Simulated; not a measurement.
# TiBrO (P1) in the unnamed code: tuning preconditioner

Aim: find the choice of preconditioner that runs TiBrO fastest, at r2SCAN. This setting moves, with any that are tied to it; all else stays.

All numbers are computed with the unnamed code; they aren't measurements. Logs are shortened: lines on timing, memory, paths and dates and some standing lists are left out, and cuts for length are marked.

## (1) The cell of the first run

The typed cell holds 6 atoms: a = 3.487 Å, b = 3.787 Å, c = 8.529 Å, α = 90.00°, β = 90.00°, γ = 90.00°.

The cell isn't the ideal one: atoms moved at random, drawn with an rms of 0.05 Å.

## (2) With preconditioner auto

Input file input.yaml:

```yaml
crystal:
  lattice:
    - [3.487, 0.0, 0.0]
    - [0.0, 3.787, 0.0]
    - [0.0, 0.0, 8.529]
  atoms:
    - { symbol: Br, position: [-0.009226, -0.001158, 0.670889] }
    - { symbol: Br, position: [0.521584, 0.484303, 0.329793] }
    - { symbol: Ti, position: [0.496022, 0.002573, 0.893443] }
    - { symbol: Ti, position: [-0.003466, 0.491399, 0.1113] }
    - { symbol: O, position: [0.007736, 0.012224, 0.055504] }
    - { symbol: O, position: [0.49543, 0.506396, 0.951113] }
hamiltonian:
  xc: r2scan
  pseudopotentials: { kind: paw, source: jth }
kpoints:
  mp_grid: { grid: [6, 5, 3] }
scf:
  occupations: { method: gaussian, width: 0.1 }
  mixing: { preconditioner: auto }
output:
  forces: true
  stress: true
  eigenvalues: true
```

Potentials or basis: JTH PAW.

Run with:

```bash
> dft run input.yaml --threads 16 --pin off --max-ram 65536MiB --backend cpu --events-out ev --progress --plain --runs-dir out
```

It took 22 s on 16 threads of Arm Neoverse N1, host not shared; peak memory 3.6 GiB.

It converged, with:

* Free energy: -11734.3680 eV
* Pressure: -1.5 GPa
* Largest force: 0.778 eV/Å
* Band gap on the k mesh: none (metal or under the smearing width)

## (3) With preconditioner none

input.yaml: that of step 2 with these lines changed.

```diff
@@ -19,3 +19,3 @@
   occupations: { method: gaussian, width: 0.1 }
-  mixing: { preconditioner: auto }
+  mixing: { preconditioner: none }
 output:
```

Potentials or basis: JTH PAW.

Run with:

```bash
> dft run input.yaml --threads 16 --pin off --max-ram 65536MiB --backend cpu --events-out ev --progress --plain --runs-dir out
```

Wall time 28 s (16 threads of Arm Neoverse N1, host not shared); peak memory 3.6 GiB.

The run converged. Its results:

```
Free energy            : -11734.3680 eV
Pressure               : -1.5 GPa
Largest force          : 0.778 eV/Å
Band gap on the k mesh : none (metal or under the smearing width)
```

## (4) With preconditioner kerker

input.yaml: that of step 3 with these lines changed.

```diff
@@ -19,3 +19,3 @@
   occupations: { method: gaussian, width: 0.1 }
-  mixing: { preconditioner: none }
+  mixing: { preconditioner: kerker }
 output:
```

Run with:

```bash
> dft run input.yaml --threads 16 --pin off --max-ram 65536MiB --backend cpu --events-out ev --progress --plain --runs-dir out
```

Run time: 30 s. Hardware: 16 threads of Arm Neoverse N1, host not shared; peak memory 3.6 GiB.

Results (log left out):

```
Free energy            : -11734.3680 eV
Pressure               : -1.5 GPa
Largest force          : 0.778 eV/Å
Band gap on the k mesh : none (metal or under the smearing width)
```

## (5) With preconditioner kerker_dos

input.yaml: that of step 4 with these lines changed.

```diff
@@ -19,3 +19,3 @@
   occupations: { method: gaussian, width: 0.1 }
-  mixing: { preconditioner: kerker }
+  mixing: { preconditioner: kerker_dos }
 output:
```

Run with:

```bash
> dft run input.yaml --threads 16 --pin off --max-ram 65536MiB --backend cpu --events-out ev --progress --plain --runs-dir out
```

Run time: 32 s. Hardware: 16 threads of Arm Neoverse N1, host not shared; peak memory 3.6 GiB.

Results (log left out):

```
Free energy            : -11734.3680 eV
Pressure               : -1.5 GPa
Largest force          : 0.778 eV/Å
Band gap on the k mesh : none (metal or under the smearing width)
```

## (6) With preconditioner resta

input.yaml: that of step 5 with these lines changed.

```diff
@@ -19,3 +19,3 @@
   occupations: { method: gaussian, width: 0.1 }
-  mixing: { preconditioner: kerker_dos }
+  mixing: { preconditioner: resta }
 output:
```

Potentials or basis: JTH PAW.

Run with:

```bash
> dft run input.yaml --threads 16 --pin off --max-ram 65536MiB --backend cpu --events-out ev --progress --plain --runs-dir out
```

It took 28 s on 16 threads of Arm Neoverse N1, host not shared; peak memory 3.6 GiB.

The run converged. Its results:

- Free energy: -11734.3680 eV
- Pressure: -1.5 GPa
- Largest force: 0.778 eV/Å
- Band gap on the k mesh: none (metal or under the smearing width)

## (7) With preconditioner local_kerker

input.yaml: that of step 6 with these lines changed.

```diff
@@ -19,3 +19,3 @@
   occupations: { method: gaussian, width: 0.1 }
-  mixing: { preconditioner: resta }
+  mixing: { preconditioner: local_kerker }
 output:
```

Run with:

```bash
> dft run input.yaml --threads 16 --pin off --max-ram 65536MiB --backend cpu --events-out ev --progress --plain --runs-dir out
```

Run time: 26 s. Hardware: 16 threads of Arm Neoverse N1, host not shared; peak memory 3.6 GiB.

Results (log left out):

```yaml
Free_energy: -11734.3680 eV
Pressure: -1.5 GPa
Largest_force: 0.778 eV/Å
Band_gap_on_the_k_mesh: none (metal or under the smearing width)
```

## (8) With preconditioner ldos

input.yaml: that of step 7 with these lines changed.

```diff
@@ -19,3 +19,3 @@
   occupations: { method: gaussian, width: 0.1 }
-  mixing: { preconditioner: local_kerker }
+  mixing: { preconditioner: ldos }
 output:
```

Potentials or basis: JTH PAW.

Run with:

```bash
> dft run input.yaml --threads 16 --pin off --max-ram 65536MiB --backend cpu --events-out ev --progress --plain --runs-dir out
```

The program printed:

```text
Warning: the checks of this Br dataset prove no rule for summing its radial tables, as where they were carried onto another mesh than they were made on, and Gregory's rule is taken, under which a leading mesh point left out moves its sums only by what lay on the interval it spanned. That does not make them correct, and they differ from Quantum ESPRESSO's on this file; a re-export a fraction of a mesh step off can move them. hamiltonian.pseudopotentials.radial_quadrature: simpson_from_first_knot sums it by `pw.x`'s rule; on a PAW file no value gives `pw.x`'s numbers. What more to know: hamiltonian.pseudopotentials.radial_quadrature, in the input reference
Warning: the checks of this Ti dataset prove no rule for summing its radial tables, as where they were carried onto another mesh than they were made on, and Gregory's rule is taken, under which a leading mesh point left out moves its sums only by what lay on the interval it spanned. That does not make them correct, and they differ from Quantum ESPRESSO's on this file; a re-export a fraction of a mesh step off can move them. hamiltonian.pseudopotentials.radial_quadrature: simpson_from_first_knot sums it by `pw.x`'s rule; on a PAW file no value gives `pw.x`'s numbers. What more to know: hamiltonian.pseudopotentials.radial_quadrature, in the input reference
Warning: the checks of this O dataset prove no rule for summing its radial tables, as where they were carried onto another mesh than they were made on, and Gregory's rule is taken, under which a leading mesh point left out moves its sums only by what lay on the interval it spanned. That does not make them correct, and they differ from Quantum ESPRESSO's on this file; a re-export a fraction of a mesh step off can move them. hamiltonian.pseudopotentials.radial_quadrature: simpson_from_first_knot sums it by `pw.x`'s rule; on a PAW file no value gives `pw.x`'s numbers. What more to know: hamiltonian.pseudopotentials.radial_quadrature, in the input reference
Warning: RAYON_NUM_THREADS=56 ignored (pool sized by the plan → 16); use --threads N
Engine: dft, aarch64-unknown-linux-gnu
Pseudopotentials: kind: paw
Pseudopotential: Br, paw, valence charge 7, recommended cutoff 300 eV (normal), Br.paw
Pseudopotential: Ti, paw, valence charge 12, recommended cutoff 1230 eV (normal), Ti.paw
Pseudopotential: O, paw, valence charge 6, recommended cutoff 1380 eV (normal), O.paw
Functional definition: r2SCAN
  parameter k0 = 0.174
  parameter k1 = 0.065
  parameter a1 = 4.9479
  exchange = r2scan_x(k0 = k0, k1 = k1, a1 = a1)
  correlation = r2scan_c
Crystal: 6 atoms, lattice volume = 112.628 Å³
Basis set: ecut = 1380 eV, 13137 PW (Γ), exchange–correlation on 216×240×512 points (64 copies of the dense FFT grid, shifted against one another)
Bands: 31, of which v1, the nominal top of the filled ones, is band 25 counted from 1 (24 counted from 0)
Symmetry: 1 space group operations
Space group: P1 (ITA 1), of the structure as read, at distance tolerance 4.8e-5 Å
k-points: 46 of 90 (time reversal used)
Non-local potential: Br, projectors of the file, l = 0: 2, l = 1: 2
Non-local potential: Ti, projectors of the file, l = 0: 2, l = 1: 2, l = 2: 2
Non-local potential: O, projectors of the file, l = 0: 2, l = 1: 2
PAW form: soft (Blöchl's): semilocal exchange-correlation on the pseudo side does not see the compensation charge
PAW frozen core: Br, regenerated for the run's functional (the file was generated under x = pbe(κ = 0.804, μ = 0.2195149727645171), c = pbe(β = 0.06672455060314922))
PAW frozen core: Ti, regenerated for the run's functional (the file was generated under x = pbe(κ = 0.804, μ = 0.2195149727645171), c = pbe(β = 0.06672455060314922))
PAW frozen core: O, regenerated for the run's functional (the file was generated under x = pbe(κ = 0.804, μ = 0.2195149727645171), c = pbe(β = 0.06672455060314922))
PAW one-centre angular grid: Br, 302 points (default); XC on 160 Gauss nodes
PAW one-centre angular grid: Ti, 590 points (default); XC on 160 Gauss nodes
PAW one-centre angular grid: O, 302 points (default); XC on 160 Gauss nodes
Initial density: superposition of atomic densities (chi_scale 0.1, normalization cell, long waves kept (reshape's long-wave potential 0.34 eV rms))
Initial wavefunctions: pseudopotential atomic-orbital guess
Functional: x = r2scan, c = r2scan; τ floored in thin density (d = 2e-4 eV/Å³)
SCF iter   1: F=—  HF=-11735.694836 eV  |F-HF|=—  |Δ(HF+E_count)|=         —  Δρ=5.73e-2  dr2=8.53e0  dr2_τ=9.61e-1  ethr=3.10e-3  ⟨swp⟩=7.2  Hψ=7773  notcnv=0
SCF iter   2: F=—  HF=-11734.589067 eV  |F-HF|=—  |Δ(HF+E_count)|=    1.11e0  Δρ=2.54e-2  dr2=1.07e0  dr2_τ=1.28e-1  ethr=3.10e-3  ⟨swp⟩=3.7  Hψ=3515  notcnv=0  defer=18
SCF iter   3: F=—  HF=-11734.436867 eV  |F-HF|=—  |Δ(HF+E_count)|=   1.52e-1  Δρ=1.42e-2  dr2=3.34e-1  dr2_τ=1.48e-2  ethr=2.14e-3  ⟨swp⟩=2.1  Hψ=2761  notcnv=0  defer=22
SCF iter   4: F=—  HF=-11734.366030 eV  |F-HF|=—  |Δ(HF+E_count)|=   7.08e-2  Δρ=3.97e-3  dr2=1.87e-2  dr2_τ=9.97e-4  ethr=6.67e-4  ⟨swp⟩=2.3  Hψ=2363  notcnv=0  defer=22
SCF iter   5: F=—  HF=-11734.368249 eV  |F-HF|=—  |Δ(HF+E_count)|=   2.22e-3  Δρ=1.45e-3  dr2=2.84e-3  dr2_τ=9.59e-5  ethr=3.74e-5  ⟨swp⟩=2.5  Hψ=2341  notcnv=0  defer=16
SCF iter   6: F=—  HF=-11734.367980 eV  |F-HF|=—  |Δ(HF+E_count)|=   2.68e-4  Δρ=5.33e-4  dr2=3.40e-4  dr2_τ=8.78e-6  ethr=5.69e-6  ⟨swp⟩=2.0  Hψ=2316  notcnv=0  defer=16
SCF iter   7: F=—  HF=-11734.367945 eV  |F-HF|=—  |Δ(HF+E_count)|=   3.53e-5  Δρ=1.67e-4  dr2=2.66e-5  dr2_τ=1.85e-6  ethr=6.81e-7  ⟨swp⟩=2.0  Hψ=2447  notcnv=0  defer=16
SCF iter   8: F=—  HF=-11734.367974 eV  |F-HF|=—  |Δ(HF+E_count)|=   2.90e-5  Δρ=4.12e-5  dr2=1.01e-6  dr2_τ=1.59e-7  ethr=5.32e-8  ⟨swp⟩=2.0  Hψ=2459  notcnv=0  defer=16
SCF iter   9: F=-11734.367975 eV  HF=-11734.367975 eV  |F-HF|=4.73e-10  |Δ(HF+E_count)|=   9.32e-7  Δρ=8.00e-6  dr2=5.67e-8  dr2_τ=5.92e-9  ethr=2.00e-10  ⟨swp⟩=9.5  Hψ=8696  notcnv=0
SCF 1 converged in 9 iterations: F = -11734.367975 eV  dr2 = 5.67e-8
SCF converged after 9 iterations
Free energy (F): -11734.367975 eV
Harris-Foulkes:  -11734.367975 eV  (|F-HF|=4.73e-10)
Internal energy: -11734.340150 eV  (E = F + TS)
E sigma→0 (E₀):  -11734.354063 eV
Entropy (-TS):   -0.027824 eV (-4.637 meV/atom)
Fermi energy:    8.177465 eV
--- Per-component energies (eV) ---
  E_band       = -560.373332
  E_kinetic    = 1097.771434
  E_local      = -5865.263103  (includes V_loc(G=0)·N_el)
  E_nonlocal   = 357.767761
  E_hartree    = 2437.863686
  E_xc         = -639.649904
  E_vxc        = -711.795728  (∫ρ·V_xc dr)
  E_paw        = -7117.047132  (= ΣΔE_a)
  E_vpaw       = -356.138096  (= ΣTr[D̂ρ^β])
  E_aug_tail   = -0.000025  (compensation charges beyond the density's cutoff)
  E_vtau       = 41.556647  (kinetic-family band-sum trace: ∫τ·v_τ [+ j·A + Jᵃ·Aᵃ] dr)
  E_ewald      = -2004.901270
  E_core_change = -0.881598  (= ΣΔE_core)
  E_smearing   = -0.027824  (= −TS)
  E_closure    = 0.000000  (closes the sum)
  Σ components = -11734.367975   (vs F -11734.367975, Δ=0.00e0)
--- Forces (eV/Å), atoms counted from 1 ---
  atom   1  Br     0.12077649     0.01120932     0.41157663
  atom   2  Br    -0.38516963     0.06642737    -0.04953376
  atom   3  Ti     0.11708398     0.07592842    -0.09088804
  atom   4  Ti     0.12751866     0.64726372    -0.15668690
  atom   5  O      0.07310961    -0.76940185     0.08714203
  atom   6  O     -0.05331986    -0.03144784    -0.20155928
  max |Σ_I F_I| component: 5.07e-5 eV/Å
--- Stress (GPa, compression-positive) ---
       -4.373940      -0.027660      -1.719784
       -0.027659       0.746417       0.406733
       -1.719786       0.406734      -0.898568
  P = ⅓ Tr σ = -1.5087 GPa (-15.087 kbar)
--- Band table (eV; the first three rows and the last of 46) ---
  k-point 0: bands = ["-52.9176", "-52.8812", "-28.3525", "-28.2414", "-28.0757", "-28.0436", "-27.9671", "-27.9301", "-13.9200", "-13.1880", "-9.0658", "-8.8381", "0.7220", "0.9887", "1.1682", "1.3154", "2.6302", "2.9674", "3.1989", "4.1941", "4.3419", "4.4309", "4.7447", "4.7844", "7.6706", "7.7095", "8.0413", "8.6894", "9.4745", "9.6787", "10.0637"]
  k-point 1: bands = ["-52.9176", "-52.8812", "-28.3525", "-28.2414", "-28.0757", "-28.0436", "-27.9671", "-27.9301", "-13.9198", "-13.1880", "-9.0879", "-8.8145", "0.7130", "0.8389", "1.1830", "1.3970", "2.9254", "3.0186", "3.1984", "3.8347", "4.4166", "4.4324", "4.6859", "4.7603", "7.6702", "7.7245", "8.0348", "8.6893", "9.4153", "9.7263", "10.0680"]
  k-point 2: bands = ["-52.9137", "-52.8831", "-28.3857", "-28.3038", "-28.0558", "-28.0242", "-27.9727", "-27.9347", "-13.6795", "-13.0604", "-8.9864", "-8.7912", "0.1544", "1.1780", "1.2736", "1.4150", "2.3666", "2.5756", "2.9687", "3.8690", "4.1074", "4.1589", "4.4014", "4.7294", "7.7643", "7.9599", "8.2580", "8.8186", "8.9613", "9.0693", "10.2042"]
  k-point 45: bands = ["-52.8993", "-52.8852", "-28.4288", "-28.4017", "-28.0805", "-28.0508", "-27.9735", "-27.9633", "-12.9783", "-12.9608", "-8.4620", "-8.3573", "-0.1206", "-0.0599", "1.3930", "1.4400", "2.0601", "2.1637", "2.4438", "2.5000", "3.3268", "3.4042", "3.8758", "3.9363", "8.4948", "8.5158", "8.6415", "8.6903", "9.1498", "9.1767", "10.1875"]
```

Wall time 22 s (16 threads of Arm Neoverse N1, host not shared); peak memory 3.7 GiB.

Results:

* Free energy: -11734.3680 eV
* Pressure: -1.5 GPa
* Largest force: 0.778 eV/Å
* Band gap on the k mesh: none (metal or under the smearing width)

## (9) Summary

| preconditioner | energy less the last converged row (meV/atom) | SCF cycles | wall time (s) | peak memory (GiB) |
| --- | --- | --- | --- | --- |
| auto | 0.00 | 9 | 22 | 3.6 |
| none | 0.00 | 14 | 28 | 3.6 |
| kerker | 0.00 | 15 | 30 | 3.6 |
| kerker_dos | 0.00 | 18 | 32 | 3.6 |
| resta | 0.00 | 14 | 28 | 3.6 |
| local_kerker | 0.00 | 13 | 26 | 3.6 |
| ldos | 0.00 | 9 | 22 | 3.7 |

Fastest here: ldos (22 s), level within noise with auto, local_kerker; slowest of those that converged: kerker_dos (32 s). These are single runs, one after another on one machine, so differences under about a fifth mean little.

Caveats: semilocal functionals often make such compounds metallic where correlation or magnetic order opens a gap, which also shifts bond lengths.
